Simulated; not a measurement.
## NaH with Se replacing H — gradients around a point defect

Defect: Se replacing H, cell charge -1, 54 atoms; a supercell of NaH (rock salt type, Fm-3m) built from a computed structure from the Materials Project (it need not be an observed phase), with all atoms left at the host's positions.

```
CELL_PARAMETERS angstrom
0.00000 7.15926 7.15926
7.15926 0.00000 7.15926
7.15926 7.15926 0.00000
ATOMIC_POSITIONS crystal
Na 0.00000 0.00000 0.00000
Na 0.00000 0.00000 0.33333
Na 0.00000 0.00000 0.66667
Na 0.00000 0.33333 0.00000
Na 0.00000 0.33333 0.33333
Na 0.00000 0.33333 0.66667
Na 0.00000 0.66667 0.00000
Na 0.00000 0.66667 0.33333
Na 0.00000 0.66667 0.66667
Na 0.33333 0.00000 0.00000
Na 0.33333 0.00000 0.33333
Na 0.33333 0.00000 0.66667
Na 0.33333 0.33333 0.00000
Na 0.33333 0.33333 0.33333
Na 0.33333 0.33333 0.66667
Na 0.33333 0.66667 0.00000
Na 0.33333 0.66667 0.33333
Na 0.33333 0.66667 0.66667
Na 0.66667 0.00000 0.00000
Na 0.66667 0.00000 0.33333
Na 0.66667 0.00000 0.66667
Na 0.66667 0.33333 0.00000
Na 0.66667 0.33333 0.33333
Na 0.66667 0.33333 0.66667
Na 0.66667 0.66667 0.00000
Na 0.66667 0.66667 0.33333
Na 0.66667 0.66667 0.66667
Se 0.16667 0.16667 0.16667
H 0.16667 0.16667 0.50000
H 0.16667 0.16667 0.83333
H 0.16667 0.50000 0.16667
H 0.16667 0.50000 0.50000
H 0.16667 0.50000 0.83333
H 0.16667 0.83333 0.16667
H 0.16667 0.83333 0.50000
H 0.16667 0.83333 0.83333
H 0.50000 0.16667 0.16667
H 0.50000 0.16667 0.50000
H 0.50000 0.16667 0.83333
H 0.50000 0.50000 0.16667
H 0.50000 0.50000 0.50000
H 0.50000 0.50000 0.83333
H 0.50000 0.83333 0.16667
H 0.50000 0.83333 0.50000
H 0.50000 0.83333 0.83333
H 0.83333 0.16667 0.16667
H 0.83333 0.16667 0.50000
H 0.83333 0.16667 0.83333
H 0.83333 0.50000 0.16667
H 0.83333 0.50000 0.50000
H 0.83333 0.50000 0.83333
H 0.83333 0.83333 0.16667
H 0.83333 0.83333 0.50000
H 0.83333 0.83333 0.83333
```

Atoms are numbered from 1 in the order listed; like atoms form one site, named after its first atom.

The defect sits at fractional position (0.1667, 0.1667, 0.1667).

All values are calculated (DFT, PBE, plane waves and PAW, scalar-relativistic, 420 eV cutoff, Γ-centred 3×3×3 k-points, Fermi–Dirac smearing 0.01 eV, cell charge -1), not measured.

V_zz is the principal component of the electric field gradient with the largest magnitude, η = (V_xx − V_yy)/V_zz and C_Q = eQV_zz/h.

Moments used: Q(23Na) = 104.0 mb; Q(2H) = 2.858 mb. A dash for C_Q marks nuclei without such a moment.

(1) What gradients do the nuclei at and around the defect feel?

Answers

(1) The run is not spin-polarised.

```csv
site,atoms alike,distance (Å),V_zz (10²¹ V/m²),η,C_Q (MHz)
Se,1,0.00,0.00,–,–
Na2,6,2.39,-1.79,0.00,-4.50
H29,12,3.37,-0.018,0.03,-0.001
Na1,8,4.13,0.016,0.00,0.039
H42,6,4.77,<0.005,–,≈0
Na6,12,5.34,0.11,0.18,0.288
H32,8,5.85,<0.005,–,≈0
Na27,1,7.16,0.00,–,0
```

In the pure host every site is cubic and has no gradient, so all of these come from the defect and its images; values under about 0.05 can also be numerical noise.

The impurity has 6 Na at 2.39 Å.

The defect repeats with the cell of 54 atoms, so it feels its images. Na6, H32 and Na27 lie about as near to a second image as to the first, so V_zz and η there (zeros too) aren't those beside a lone defect. A uniform background compensates the cell's charge. The neighbours have not yet relaxed around the defect (largest force 1.7 eV/Å), and relaxing can change the values around it severalfold.

The run behind this (54 atoms in its input) took 68 s of wall time on one thread of Arm Neoverse V2. The command was `dft run input.yaml --threads 1 --pin off --max-ram 3072MiB --backend cpu --events-out ev --progress --plain --runs-dir out`. The machine was shared, and the program was a development build.
